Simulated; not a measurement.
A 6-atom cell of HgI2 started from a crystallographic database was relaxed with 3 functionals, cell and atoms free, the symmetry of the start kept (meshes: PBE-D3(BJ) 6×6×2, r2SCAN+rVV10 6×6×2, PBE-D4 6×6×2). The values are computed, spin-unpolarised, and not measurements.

The r2SCAN+rVV10 result:
```cif
data_structure
_symmetry_space_group_name_H-M 'Cmc2_1'
_symmetry_Int_Tables_number 36
_cell_length_a 4.5937
_cell_length_b 7.4436
_cell_length_c 13.7723
_cell_angle_alpha 90.000
_cell_angle_beta 90.000
_cell_angle_gamma 90.000
_cell_volume 470.93
loop_
_atom_site_label
_atom_site_type_symbol
_atom_site_symmetry_multiplicity
_atom_site_Wyckoff_symbol
_atom_site_fract_x
_atom_site_fract_y
_atom_site_fract_z
_atom_site_occupancy
Hg1 Hg 4 a 0.50000 0.84714 0.00399 1
I1 I 4 a 0.50000 0.58844 0.13747 1
I2 I 4 a 0.50000 0.10504 0.87034 1
```

The symmetry is Cmc2_1 (No. 36, orthorhombic); conventional cell a = 4.594 Å, b = 7.444 Å, c = 13.772 Å, 39.24 Å³ an atom. Hg has 2 I at 2.66 Å; I has 1 Hg at 2.66 Å.

(1) Order the functionals by the relaxed volume, smallest first.
A. PBE-D3(BJ)
B. PBE-D4
C. r2SCAN+rVV10

(2) What lattice does PBE-D4 give?

(3) What lattice does PBE-D3(BJ) give?

## Answers

(1) B (38.37 Å³/atom), A (38.66 Å³/atom), C (39.24 Å³/atom).

(2) a = 4.537 Å, b = 7.488 Å, c = 13.553 Å; the volume differs by -2.2 % from r2SCAN+rVV10's. Hg has 2 I at 2.68–2.69 Å; I has 1 Hg at 2.69 Å; I has 1 Hg at 2.68 Å.

(3) a = 4.564 Å, b = 7.489 Å, c = 13.573 Å; the volume differs by -1.5 % from r2SCAN+rVV10's. Around Hg lie 2 I at 2.68 Å; around I lie 1 Hg at 2.68 Å.

Wall time of the runs with 6 atoms in the input: PBE band structure, 42 s; PBE-D3(BJ) relaxation, 68 s; PBE-D4 relaxation, 71 s; r2SCAN+rVV10 relaxation, 4.6 min. They ran on 2 threads (processor not recorded). Launch command: `dft run input.yaml --threads 2 --pin off --max-ram 29491MiB --backend cpu --events-out ev --progress --plain --runs-dir out`. Each time covers all that its run computed. The program was a development build.
